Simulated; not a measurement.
## Two inputs for AlCl3 with hydrogen replacing Cl

Cell: a supercell of AlCl3 (space group C2/m) built from a structure deposited in the COD, with all atoms left at the host's positions.

```cif
data_structure
_symmetry_space_group_name_H-M 'P 1'
_symmetry_Int_Tables_number 1
_cell_length_a 11.9387
_cell_length_b 11.9387
_cell_length_c 9.7748
_cell_angle_alpha 114.927
_cell_angle_beta 114.927
_cell_angle_gamma 118.010
_cell_volume 706.77
loop_
_atom_site_label
_atom_site_type_symbol
_atom_site_fract_x
_atom_site_fract_y
_atom_site_fract_z
_atom_site_occupancy
Al1 Al 0.08310 0.41690 0.50000 1
Al2 Al 0.58310 0.91690 0.50000 1
Al3 Al 0.58310 0.41690 0.00000 1
Al4 Al 0.08310 0.91690 0.00000 1
Al5 Al 0.41690 0.08310 0.50000 1
Al6 Al 0.91690 0.58310 0.50000 1
Al7 Al 0.91690 0.08310 0.00000 1
Al8 Al 0.41690 0.58310 0.00000 1
H9 H 0.60105 0.42235 0.24820 1
Cl10 Cl 0.10104 0.92236 0.24820 1
Cl11 Cl 0.10104 0.42235 0.74820 1
Cl12 Cl 0.60105 0.92236 0.74820 1
Cl13 Cl 0.57764 0.39896 0.75180 1
Cl14 Cl 0.07765 0.89895 0.75180 1
Cl15 Cl 0.07765 0.39896 0.25180 1
Cl16 Cl 0.57764 0.89895 0.25180 1
Cl17 Cl 0.39896 0.57764 0.75180 1
Cl18 Cl 0.89895 0.07765 0.75180 1
Cl19 Cl 0.89895 0.57764 0.25180 1
Cl20 Cl 0.39896 0.07765 0.25180 1
Cl21 Cl 0.42235 0.60105 0.24820 1
Cl22 Cl 0.92236 0.10104 0.24820 1
Cl23 Cl 0.92236 0.60105 0.74820 1
Cl24 Cl 0.42235 0.10104 0.74820 1
Cl25 Cl 0.22050 0.22050 0.21470 1
Cl26 Cl 0.72050 0.72050 0.21470 1
Cl27 Cl 0.72050 0.22050 0.71470 1
Cl28 Cl 0.22050 0.72050 0.71470 1
Cl29 Cl 0.77950 0.77950 0.78530 1
Cl30 Cl 0.27950 0.27950 0.78530 1
Cl31 Cl 0.27950 0.77950 0.28530 1
Cl32 Cl 0.77950 0.27950 0.28530 1
```

Sites (sets of like atoms) are named by element and the number of their first atom in this list.

Reference run. The numbers come from a DFT calculation (PBE, plane waves and PAW, scalar-relativistic, 420 eV cutoff, Γ-centred 3×3×3 k-points, Fermi–Dirac smearing 0.01 eV).

Task: The input is changed as follows: `scf.occupations.method`: fermi_dirac → cold; `scf.occupations.width`: 0.01 → 0.005; `total_charge`: not typed → -1. What happens to V_zz (10²¹ V/m²) and η?

Result: 

```csv
site,atom,V_zz reference,η reference,V_zz changed,η changed
Al3,3,0.89,0.11,0.35,0.57
Al6,6,0.90,0.08,0.36,0.48
H,9,0.080,0.58,0.020,0.75
Cl10,10,-11.96,0.64,-11.87,0.61
Cl13,13,-12.01,0.64,-11.48,0.65
Cl14,14,-11.86,0.67,-10.87,0.65
Cl19,19,-12.71,0.51,-10.96,0.34
Cl23,23,-12.01,0.67,-10.93,0.62
Cl24,24,-12.48,0.71,-11.54,0.70
Cl26,26,-11.90,0.64,-10.69,0.60
Cl30,30,-12.06,0.64,-10.85,0.59
Cl32,32,-12.53,0.69,-11.49,0.66
```

The largest change of V_zz along a kept axis is on Cl19, from -12.71 to -10.96. The whole tensor moves most on Cl30, by 2.99 along its most changed direction. In per cent, |V_zz| changes by -14 to -1 on Cl (all sites that start above 2). Where |V_zz| stays above 0.1 and the axes keep their order, η moves most on Al3, from 0.11 to 0.57. On H, Al1, Al4, Al8 (not all in the table) the largest principal value lies along another axis in the second run, so the two V_zz can't be compared directly. The table leaves out 20 of the 32 sites, with |V_zz| up to 12.08; their tensors move by 1.06 at most along any direction. The statements above cover all sites. The changed cell holds a charge of -1 on a uniform background, so it isn't the same centre. It has an odd number of electrons and no spin polarisation, so the extra carrier is shared by both spins and spread out, where a real one carries spin and can localise. The gap no longer holds the Fermi energy in the changed run, so its gradients also hang on the k-mesh and the smearing. SCF iterations: 7 and 32.

On the reference run: The defect repeats with the cell of 32 atoms, so it feels its images: sites between two images don't show the values beside a lone defect, and zeros or small values of η there can come from the images' arrangement. Al and Cl carry a gradient in the pure host already, so the values there aren't the defect's effect alone. The neighbours have not yet relaxed around the defect (largest force 1.7 eV/Å), so a real crystal will differ.

Of two timed runs behind this (inputs of 32 atoms), the shorter took 1.7 min of wall time and the longer 3.7 min, on one thread of Intel Xeon 6975P-C (Granite Rapids). Launch command: `dft run input.yaml --threads 1 --pin off --max-ram 3072MiB --backend cpu --events-out ev --progress --plain --runs-dir out`. The machines were shared, and the program was a development build.
